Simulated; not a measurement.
**GdBi: equation of state with PBEsol**

The system is GdBi.

```
CELL_PARAMETERS angstrom
0.00000 3.19415 3.19415
3.19415 0.00000 3.19415
3.19415 3.19415 0.00000
ATOMIC_POSITIONS crystal
Bi 0.50000 0.50000 0.50000
Gd 0.00000 0.00000 0.00000
```

The cell is a database's computed one.

```json
{
 "Program": "unnamed code",
 "Task": "equation of state",
 "Functional": "PBEsol",
 "Potentials or basis": "built-in PAW",
 "Cutoff": "420 eV",
 "Density cutoff": "1680 eV",
 "k mesh": "7 × 7 × 7",
 "Occupations": "fermi-dirac, width 0.05 eV",
 "Spin": "collinear spin, ferromagnetic start",
 "Starting moments": "[0.0, 7.0] μB"
}
```

```
Equilibrium volume                      : 31.21 Å³/atom
Bulk modulus                            : 55 GPa
Pressure derivative of the bulk modulus : 4.5
```

Energy against volume, from the lowest point:
```csv
volume (Å³/atom),energy (meV/atom)
30.633,1.85
31.285,0.00
31.937,2.76
32.589,9.67
33.240,20.26
33.892,34.14
34.544,50.95
```

All runs of the series together: 28 s on 2 threads of Arm Neoverse V1 (shared host).

Caveat: without U or exact exchange the f levels are misplaced, which can close gaps and shift moments and volumes. The state reached can hang on the start; a lower one may exist.
